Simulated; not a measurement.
# K2NaAlH6: relaxation and properties, part 2 of 4

This session takes K2NaAlH6 and sets out to relax cell and atoms, see whether it has a gap, which orbitals make up the states near it and how charge is shared and repeat the electronic structure at other levels of theory.

DFT PBE, scalar-relativistic, plane waves, PAW. Steps at another level of theory say so in their titles or inputs.

**4. Variant: pseudopotentials.kind nc, ecutwfc left out**

File input.yaml:

```yaml
crystal:
  lattice:
    - [0.0, 4.0618619353, 4.0618619353]
    - [4.0618619353, 0.0, 4.0618619353]
    - [4.0618619353, 4.0618619353, 0.0]
  atoms:
    - { symbol: K, position: [0.25, 0.25, 0.25] }
    - { symbol: K, position: [0.75, 0.75, 0.75] }
    - { symbol: Na, position: [0.5, 0.5, 0.5] }
    - { symbol: Al, position: [0.0, 0.0, 0.0] }
    - { symbol: H, position: [0.2188627535, 0.7811372465, 0.2188627535] }
    - { symbol: H, position: [0.2188627535, 0.7811372465, 0.7811372465] }
    - { symbol: H, position: [0.7811372465, 0.2188627535, 0.7811372465] }
    - { symbol: H, position: [0.7811372465, 0.2188627535, 0.2188627535] }
    - { symbol: H, position: [0.7811372465, 0.7811372465, 0.2188627535] }
    - { symbol: H, position: [0.2188627535, 0.2188627535, 0.7811372465] }
kpoints:
  mp_grid: { grid: [6, 6, 6] }
hamiltonian:
  xc: pbe
  pseudopotentials: { kind: nc }
scf:
  occupations: { method: gaussian, width: 0.02 }
output:
  forces: true
  eigenvalues: true
  stress: true
```

Launch:

```console
> dft run input.yaml --threads 2 --pin off --max-ram 5120MiB --backend cpu --events-out ev --progress --plain --runs-dir out
```

Output, cut to the lines that bear on the results:

```text
Warning: RAYON_NUM_THREADS=2 ignored (pool sized by the plan → 2); use --threads N
[...]
Pseudopotentials: kind: nc
Pseudopotential: K, nc, valence charge 9, recommended cutoff 850 eV (normal), K.nc.paw
Pseudopotential: Na, nc, valence charge 9, recommended cutoff 1197.300995 eV (normal), Na.nc.paw
Pseudopotential: Al, nc, valence charge 3, recommended cutoff 544.227725 eV (normal), Al.nc.paw
[...]
  atom   5  H     -0.00000000    -0.00029635    -0.00000000
  atom   6  H      0.00029635    -0.00000000     0.00000000
  atom   7  H      0.00000000     0.00029635     0.00000000
  atom   8  H     -0.00029635     0.00000000     0.00000000
[...]
--- Stress (GPa, compression-positive) ---
        0.022168      -0.000000      -0.000000
        0.000000       0.022168      -0.000000
        0.000000       0.000000       0.022168
  P = ⅓ Tr σ = 0.0222 GPa (0.222 kbar)
--- Band table (eV; the first three rows and the last of 16) ---
[... band rows left out ...]
[...]
```

It took 8 s on 2 threads of Arm Neoverse V1, shared host; peak memory 0.75 GiB.

```
    run     ending   energy change  pressure (GPa)  gap (eV)  force (eV/Å)  cycles   time
 step 3  converged               -             0.0      2.35          0.00       -  9.5 s
variant  converged  not comparable             0.0      2.35          0.00       7    8 s
```

After a change of potentials the difference of the totals has no physical meaning; pressure, gap, moments and forces, where computed, barely move.

**5. Static run: bands, density of states and charges**

File input.yaml:

```yaml
crystal:
  lattice:
    - [0.0, 4.0618619353, 4.0618619353]
    - [4.0618619353, 0.0, 4.0618619353]
    - [4.0618619353, 4.0618619353, 0.0]
  atoms:
    - { symbol: K, position: [0.25, 0.25, 0.25] }
    - { symbol: K, position: [0.75, 0.75, 0.75] }
    - { symbol: Na, position: [0.5, 0.5, 0.5] }
    - { symbol: Al, position: [0.0, 0.0, 0.0] }
    - { symbol: H, position: [0.2188627535, 0.7811372465, 0.2188627535] }
    - { symbol: H, position: [0.2188627535, 0.7811372465, 0.7811372465] }
    - { symbol: H, position: [0.7811372465, 0.2188627535, 0.7811372465] }
    - { symbol: H, position: [0.7811372465, 0.2188627535, 0.2188627535] }
    - { symbol: H, position: [0.7811372465, 0.7811372465, 0.2188627535] }
    - { symbol: H, position: [0.2188627535, 0.2188627535, 0.7811372465] }
basis:
  ecutwfc: 420
kpoints:
  mp_grid: { grid: [6, 6, 6] }
  band_path:
    path:
      - [[0.0, 0.0, 0.0], [0.5, 0.0, 0.5], [0.625, 0.25, 0.625]]
      - [[0.375, 0.375, 0.75], [0.0, 0.0, 0.0], [0.5, 0.5, 0.5], [0.5, 0.25, 0.75], [0.5, 0.0, 0.5]]
    npoints: 14
hamiltonian:
  xc: pbe
scf:
  occupations: { method: gaussian, width: 0.02 }
  n_extra_bands: 25
output:
  forces: true
  stress: true
  eigenvalues: true
  populations: true
  dos: { projected: true, de: 0.02, nscf_kmesh: { grid: [9, 9, 9] } }
  bader: true
```

Launch:

```console
> dft run input.yaml --threads 2 --pin off --max-ram 5120MiB --backend cpu --events-out ev --progress --plain --runs-dir out
```

Output:

```text
Warning: RAYON_NUM_THREADS=2 ignored (pool sized by the plan → 2); use --threads N
scf.n_extra_bands = 25 over 18 filled bands (N_el = 36.0): the run solves 43 bands
[... 11 set-up lines as earlier in the session ...]
Crystal: 10 atoms, lattice volume = 134.031 Å³
Basis set: ecut = 420 eV, 2685 PW (Γ), exchange–correlation on 80×80×80 points (8 copies of the dense FFT grid, shifted against one another)
Bands: 43, of which v1, the nominal top of the filled ones, is band 18 counted from 1 (17 counted from 0)
[... 2 set-up lines as earlier in the session ...]
k-points: 16 of 216
[... 12 set-up lines as earlier in the session ...]
SCF iter   1: F=—  HF=-5197.173423 eV  |F-HF|=—  |Δ(HF+E_count)|=         —  Δρ=1.74e-3  dr2=4.62e-3  ethr=1.77e-3  ⟨swp⟩=6.1  Hψ=3337  notcnv=0  defer=110
preconditioner: auto → Resta (q_TF=auto, 2.191 Å⁻¹)  ε∞=1.9  [insulator: Δε(μ)=2.368 eV  Ē_g=16.922 eV  σ=0.020 eV  W_gap=1.00  n_scr=26 (ndim 8)  ℏωp=15.7 eV  f_vac=0.000  D(μ)=0.00/eV (n_scr^D=0)  ε∞_Penn≈1.9]
SCF iter   2: F=—  HF=-5197.171663 eV  |F-HF|=—  |Δ(HF+E_count)|=   1.76e-3  Δρ=6.83e-4  dr2=6.25e-4  ethr=1.28e-5  ⟨swp⟩=2.1  Hψ=954  notcnv=0  defer=266
SCF iter   3: F=—  HF=-5197.171824 eV  |F-HF|=—  |Δ(HF+E_count)|=   1.61e-4  Δρ=1.75e-4  dr2=3.50e-5  ethr=1.74e-6  ⟨swp⟩=3.0  Hψ=691  notcnv=0  defer=266
SCF iter   4: F=—  HF=-5197.171836 eV  |F-HF|=—  |Δ(HF+E_count)|=   1.15e-5  Δρ=3.72e-5  dr2=1.81e-6  ethr=9.72e-8  ⟨swp⟩=2.0  Hψ=645  notcnv=0  defer=266
SCF iter   5: F=—  HF=-5197.171838 eV  |F-HF|=—  |Δ(HF+E_count)|=   1.81e-6  Δρ=1.01e-5  dr2=1.15e-7  ethr=5.03e-9  ⟨swp⟩=2.0  Hψ=648  notcnv=0  defer=266
SCF iter   6: F=-5197.171838 eV  HF=-5197.171838 eV  |F-HF|=3.02e-10  |Δ(HF+E_count)|=   1.42e-7  Δρ=2.58e-6  dr2=6.22e-9  ethr=2.78e-10  ⟨swp⟩=12.2  Hψ=3946  notcnv=0
SCF 1 converged in 6 iterations: F = -5197.171838 eV  dr2 = 6.22e-9
NSCF: frozen V_eff on 86 k-points
NSCF: frozen V_eff on 35 k-points
SCF converged after 6 iterations
Free energy (F): -5197.171838 eV
Harris-Foulkes:  -5197.171838 eV  (|F-HF|=3.02e-10)
Internal energy: -5197.171838 eV  (E = F + TS)
E sigma→0 (E₀):  -5197.171838 eV
Fermi energy:    3.762586 eV
--- Per-component energies (eV) ---
  E_band       = -445.785567
  E_kinetic    = 736.833132
  E_local      = -2581.358703  (includes V_loc(G=0)·N_el)
  E_nonlocal   = 158.295189
  E_hartree    = 913.197293
  E_xc         = -405.198655
  E_vxc        = -481.402364  (∫ρ·V_xc dr)
  E_paw        = -2296.890353  (= ΣΔE_a)
  E_vpaw       = -104.542714  (= ΣTr[D̂ρ^β])
  E_aug_tail   = -0.007197  (compensation charges beyond the density's cutoff)
  E_ewald      = -1722.042544
  E_smearing   = -0.000000  (= −TS)
  E_closure    = -0.000000  (closes the sum)
  Σ components = -5197.171838   (vs F -5197.171838, Δ=0.00e0)
--- Forces (eV/Å), atoms counted from 1 ---
  atom   1  K     -0.00000000     0.00000000     0.00000000
  atom   2  K     -0.00000000    -0.00000000    -0.00000000
  atom   3  Na     0.00000000    -0.00000000    -0.00000000
  atom   4  Al    -0.00000000     0.00000000     0.00000000
  atom   5  H     -0.00000000    -0.00048739     0.00000000
  atom   6  H      0.00048739    -0.00000000     0.00000000
  atom   7  H      0.00000000     0.00048739    -0.00000000
  atom   8  H     -0.00048739     0.00000000    -0.00000000
  atom   9  H      0.00000000    -0.00000000     0.00048739
  atom  10  H      0.00000000    -0.00000000    -0.00048739
  max |Σ_I F_I| component: 4.71e-18 eV/Å
--- Stress (GPa, compression-positive) ---
        0.016327       0.000000       0.000000
       -0.000000       0.016327      -0.000000
        0.000000      -0.000000       0.016327
  P = ⅓ Tr σ = 0.0163 GPa (0.163 kbar)
--- Band table (eV; the first three rows and the last of 16) ---
  k-point 0: bands = ["-48.2949", "-26.6820", "-26.6528", "-20.2214", "-20.2214", "-20.2214", "-10.2505", "-10.2505", "-10.2505", "-10.1313", "-10.1313", "-10.1313", "-3.7136", "0.1343", "0.1343", "0.1343", "2.1796", "2.1796", "4.9394", "8.2350", "8.2350", "8.2350", "8.6763", "8.6763", "8.6763", "10.3801", "10.3801", "11.4448", "11.4448", "11.4448", "12.5049", "12.5049", "12.5049", "12.8341", "12.8341", "13.0407", "13.1239", "16.5243", "16.5243", "16.5243", "16.6658", "17.9433", "17.9433"]
  k-point 1: bands = ["-48.2949", "-26.6800", "-26.6547", "-20.2215", "-20.2215", "-20.2214", "-10.2488", "-10.2440", "-10.2440", "-10.1488", "-10.1407", "-10.1407", "-3.5912", "-0.0890", "0.1894", "0.1894", "2.1188", "2.1188", "5.3650", "7.9474", "8.1396", "8.2653", "8.2653", "8.9659", "8.9659", "10.1752", "10.1752", "11.3337", "11.3337", "11.7547", "12.3470", "12.3470", "12.4527", "12.8982", "12.8982", "13.5483", "13.9446", "15.4360", "16.5106", "16.5106", "16.7062", "16.7987", "16.7987"]
  k-point 2: bands = ["-48.2949", "-26.6745", "-26.6598", "-20.2215", "-20.2215", "-20.2214", "-10.2418", "-10.2251", "-10.2251", "-10.1867", "-10.1653", "-10.1653", "-3.3154", "-0.5131", "0.3095", "0.3095", "1.9909", "1.9909", "6.0464", "7.2318", "8.1720", "8.3997", "8.3997", "9.4336", "9.4336", "9.8675", "9.8675", "11.4996", "11.4996", "11.5693", "11.8637", "11.8637", "12.2020", "12.8278", "12.8278", "13.2252", "15.3012", "15.3012", "15.7241", "15.8294", "16.4108", "16.4108", "17.2386"]
  k-point 15: bands = ["-48.2949", "-26.6694", "-26.6645", "-20.2216", "-20.2215", "-20.2213", "-10.3312", "-10.3015", "-10.2462", "-10.1586", "-10.1098", "-10.1016", "-2.9967", "-0.2526", "0.0389", "0.0682", "1.2969", "2.3137", "6.7201", "7.8254", "8.3506", "8.4562", "8.5939", "8.7438", "9.5543", "9.8138", "10.5368", "10.7157", "10.7253", "11.3139", "11.8345", "12.3849", "12.5072", "12.9063", "13.5610", "13.6296", "13.8333", "13.8480", "14.1270", "14.9448", "15.7659", "16.3099", "17.0989"]
--- Löwdin populations: 10 sites ---
  site symbol       q [e]
     0      K      8.1495
     1      K      8.1495
     2     Na      8.3313
     3     Al      2.9329
     4      H      1.3826
     5      H      1.3826
     6      H      1.3826
     7      H      1.3826
     8      H      1.3826
     9      H      1.3826
  spilling = 0.003920 (of n_electrons = 36.000000)
--- Bader charges: 10 sites ---
  site symbol  charge [e]  shift [e]
     0      K      0.7877     0.0000
     1      K      0.7877     0.0000
     2     Na      0.8026     0.0002
     3     Al      2.2642     0.0001
     4      H     -0.7737     0.0000
     5      H     -0.7737     0.0000
     6      H     -0.7737     0.0000
     7      H     -0.7737     0.0000
     8      H     -0.7737     0.0000
     9      H     -0.7737     0.0000
  estimated error of the sums over rays = 1.7e-4 e
```

It took 40 s on 2 threads of Arm Neoverse V1, shared host; peak memory 0.52 GiB.

Per atom:

```
atom  Löwdin electrons  Bader charge (e)  Bader volume (Å³)
  K1              8.15             +0.79               20.4
  K2              8.15             +0.79               20.4
 Na3              8.33             +0.80                9.9
 Al4              2.93             +2.26                5.1
  H5              1.38             -0.77               13.0
  H6              1.38             -0.77               13.0
  H7              1.38             -0.77               13.0
  H8              1.38             -0.77               13.0
  H9              1.38             -0.77               13.0
 H10              1.38             -0.77               13.0
```

From bands.tsv, the levels nearest the gap at the path's corners, in eV from the valence-band top:

```
point  band 15  band 16  band 17  band 18  band 19  band 20  band 21  band 22
    Γ    -2.45    -2.45    -0.41    -0.41     2.35     5.65     5.65     5.65
    X    -2.34    -2.34    -1.72     0.00     3.67     5.67     5.67     5.86
    U    -2.77    -2.27    -1.27    -0.30     4.13     5.34     5.57     5.73
    K    -2.77    -2.27    -1.27    -0.30     4.13     5.34     5.57     5.73
    Γ    -2.45    -2.45    -0.41    -0.41     2.35     5.65     5.65     5.65
    L    -2.21    -2.21    -0.66    -0.66     3.63     4.26     6.01     6.01
    W    -2.68    -2.59    -1.12    -0.41     4.64     4.64     5.82     5.95
    X    -2.34    -2.34    -1.72     0.00     3.67     5.67     5.67     5.86
```

Highest filled and lowest empty level along the path:

```
distance (1/Å)  highest filled (eV)  lowest empty (eV)
          0.00                -0.41               2.35
          0.22                -0.34               2.80
          0.44                -0.17               3.96
          0.66                -0.02               3.74
          0.81                -0.01               3.68
          0.89                -0.06               3.77
          0.97                -0.17               3.93
          1.05                -0.30               4.13
          1.22                -0.58               4.31
          1.46                -0.52               3.55
          1.69                -0.41               2.63
          1.92                -0.41               2.38
          2.11                -0.47               2.83
          2.30                -0.59               3.43
          2.49                -0.66               3.63
          2.65                -0.63               3.75
          2.81                -0.53               4.18
          2.97                -0.44               4.58
          3.11                -0.40               4.53
          3.22                -0.26               4.10
          3.33                -0.09               3.81
          3.44                 0.00               3.67
```

Counts of states by energy window (eV from the valence-band top), total and by projection:

| from | to | total | K 4s | Na 3s | Al 3s | Al 3p | H 1s |
| --- | --- | --- | --- | --- | --- | --- | --- |
| -6 | -5 | 1.78 | 0.12 | 0.02 | 0.63 | 0.00 | 0.95 |
| -5 | -4 | 0.00 | 0.00 | 0.00 | 0.00 | 0.00 | 0.00 |
| -4 | -3 | 0.87 | 0.05 | 0.07 | 0.01 | 0.26 | 0.45 |
| -3 | -2 | 5.13 | 0.09 | 0.08 | 0.01 | 1.79 | 3.04 |
| -2 | -1 | 0.88 | 0.00 | 0.10 | 0.00 | 0.03 | 0.73 |
| -1 | 0 | 3.11 | 0.00 | 0.05 | 0.00 | 0.02 | 2.94 |
| 0 | 1 | 0.00 | 0.00 | 0.00 | 0.00 | 0.00 | 0.00 |
| 1 | 2 | 0.00 | 0.00 | 0.00 | 0.00 | 0.00 | 0.00 |
| 2 | 3 | 0.09 | 0.01 | 0.03 | 0.04 | 0.00 | 0.00 |
| 3 | 4 | 0.91 | 0.36 | 0.11 | 0.26 | 0.03 | 0.04 |
| 4 | 5 | 2.49 | 1.03 | 0.25 | 0.19 | 0.20 | 0.09 |
| 5 | 6 | 4.97 | 0.47 | 0.38 | 0.15 | 0.42 | 0.34 |
| 6 | 7 | 5.48 | 0.26 | 0.15 | 0.09 | 0.39 | 0.35 |
| 7 | 8 | 3.92 | 0.24 | 0.11 | 0.06 | 0.21 | 0.28 |

Below -6 eV lie 24 or so more states.

**6. Changing settings: mp_grid.grid [8, 8, 8], accuracy high, ecutwfc left out**

input.yaml, as its differences from that of step 5:

```diff
@@ -16,11 +16,4 @@
     - { symbol: H, position: [0.2188627535, 0.2188627535, 0.7811372465] }
-basis:
-  ecutwfc: 420
 kpoints:
-  mp_grid: { grid: [6, 6, 6] }
-  band_path:
-    path:
-      - [[0.0, 0.0, 0.0], [0.5, 0.0, 0.5], [0.625, 0.25, 0.625]]
-      - [[0.375, 0.375, 0.75], [0.0, 0.0, 0.0], [0.5, 0.5, 0.5], [0.5, 0.25, 0.75], [0.5, 0.0, 0.5]]
-    npoints: 14
+  mp_grid: { grid: [8, 8, 8] }
 hamiltonian:
@@ -29,9 +22,6 @@
   occupations: { method: gaussian, width: 0.02 }
-  n_extra_bands: 25
 output:
   forces: true
+  eigenvalues: true
   stress: true
-  eigenvalues: true
-  populations: true
-  dos: { projected: true, de: 0.02, nscf_kmesh: { grid: [9, 9, 9] } }
-  bader: true
+accuracy: high
```

Launch:

```console
> dft run input.yaml --threads 2 --pin off --max-ram 5120MiB --backend cpu --events-out ev --progress --plain --runs-dir out
```

Output, cut to the lines that bear on the results:

```text
Warning: RAYON_NUM_THREADS=2 ignored (pool sized by the plan → 2); use --threads N
[...]
[... 5 set-up lines as earlier in the session ...]
[...]
  atom   5  H     -0.00000000    -0.00048356    -0.00000000
  atom   6  H      0.00048356    -0.00000000     0.00000000
  atom   7  H      0.00000000     0.00048356    -0.00000000
  atom   8  H     -0.00048356     0.00000000     0.00000000
[...]
--- Stress (GPa, compression-positive) ---
        0.016412       0.000000       0.000000
       -0.000000       0.016412       0.000000
        0.000000      -0.000000       0.016412
  P = ⅓ Tr σ = 0.0164 GPa (0.164 kbar)
--- Band table (eV; the first three rows and the last of 29) ---
[... band rows left out ...]
[...]
```

Wall time 3.1 s (2 threads of Arm Neoverse V1, shared host); peak memory 0.45 GiB.

```
    run     ending  energy change  pressure (GPa)  gap (eV)  force (eV/Å)  cycles   time
 step 5  converged              0             0.0      2.35          0.00       6   40 s
variant  converged   0.0 meV/atom             0.0      2.35          0.00       8  3.1 s
```

Changing the k-point mesh and accuracy level leaves the energy as it was (0.0 meV/atom).

(Part 2 of 4 ends here.)
